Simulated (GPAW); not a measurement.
Runs of GPAW 26.7.0 on MgS (Niningerite). Symmetry: Fm-3m, No. 225, cubic system. The conventional cell has a = 5.203 Å, b = 5.203 Å, c = 5.203 Å, α = 90.00°, β = 90.00°, γ = 90.00°. S (site symmetry m-3m) is surrounded by 6 Mg at 2.60 Å. Around Mg (site symmetry m-3m) lie 6 S at 2.60 Å. 

```tsv
task	level	potentials or basis	cell	k mesh	cutoff (eV)	smearing	response ecut	maxiter	response k mesh	response bands	kernels	mesh quality	gap on the mesh (eV)	pressure (GPa)	relaxed volume (Å³/atom)
dielectric tensor	LDA	the program's PAW data sets (release 1.2.1) made for this functional, pw	as given	7 × 7 × 7	600	fermi-dirac 0.001 eV	80 eV	150	22 × 22 × 22	28	["RPA", "LR0.1", "ALDA"]	not flagged	2.78	-	-
relaxation of cell and atoms	PBEsol+D3	PAW data sets generated in the run's folder for this functional, pw	relaxed	9 × 9 × 9	800	fermi-dirac 0.05 eV	-	150	-	-	-	not flagged	2.90	0.0	17.13
relaxation of cell and atoms	PBEsol+D3(BJ)	PAW data sets generated in the run's folder for this functional, pw	relaxed	9 × 9 × 9	800	fermi-dirac 0.05 eV	-	150	-	-	-	not flagged	2.95	0.2	16.74
single point	PBEsol	PAW data sets generated in the run's folder for this functional, pw	as given	7 × 7 × 7	600	fermi-dirac 0.05 eV	-	120	-	-	-	not flagged	2.93	-0.9	-
single point	LDA	the program's PAW data sets (release 1.2.1) made for this functional, pw	as given	7 × 7 × 7	600	fermi-dirac 0.05 eV	-	120	-	-	-	not flagged	2.78	-3.3	-
relaxation of cell and atoms	PBEsol+D4	PAW data sets generated in the run's folder for this functional, pw	relaxed	9 × 9 × 9	800	fermi-dirac 0.05 eV	-	150	-	-	-	not flagged	2.91	0.1	17.07
single point	PBE	GPAW PAW data sets (gpaw-data 1.2.1), pw	as given	7 × 7 × 7	650	fermi-dirac 0.05 eV	-	120	-	-	-	not flagged	3.01	1.0	-
single point	r2SCAN	GPAW PAW data sets (gpaw-data 1.2.1), newer versions, pw	as given	7 × 7 × 7	650	fermi-dirac 0.05 eV	-	120	-	-	-	not flagged	3.70	0.1	-
relaxation of cell and atoms	PBEsol	PAW data sets generated in the run's folder for this functional, pw	relaxed	9 × 9 × 9	800	fermi-dirac 0.05 eV	-	150	-	-	-	not flagged	(a)	0.0	(b)
single point	PBE	GPAW PAW data sets (gpaw-data 1.2.1), pw	as given	7 × 7 × 7	600	fermi-dirac 0.05 eV	-	120	-	-	-	not flagged	3.01	1.0	-
```

Alike in all rows: no spin polarisation.

Problem. Fill in the values left out.

Solution. (a) 2.87; (b) 17.40.

Caveats: an odd mesh through Γ misses points on the zone boundary, where band edges often lie (some runs); the cutoff is short for stress and forces, so pressures can be off by a GPa or more (some runs); the real-space grid changes only in steps as the cell moves (some runs); the long-wavelength limit can be off by a per cent or two (some runs); the PAW data sets were made with another functional, which shifts forces and pressure a little (some runs).

Timing: 10 timed runs behind this (inputs of 2 atoms) needed 8.8 s to 6.7 min of wall time each (median 50 s), on one thread of various Arm Neoverse processors. For example: LDA single point, 8.8 s; PBE single point (2 runs), 9.2 to 9.3 s each; PBEsol cell relaxation, 49 s; PBEsol+D3 cell relaxation, 52 s; r2SCAN single point, 89 s; PBEsol+D4 cell relaxation, 1.7 min. The times give a sense of scale, and aren't a controlled comparison. The hosts were shared with other jobs.
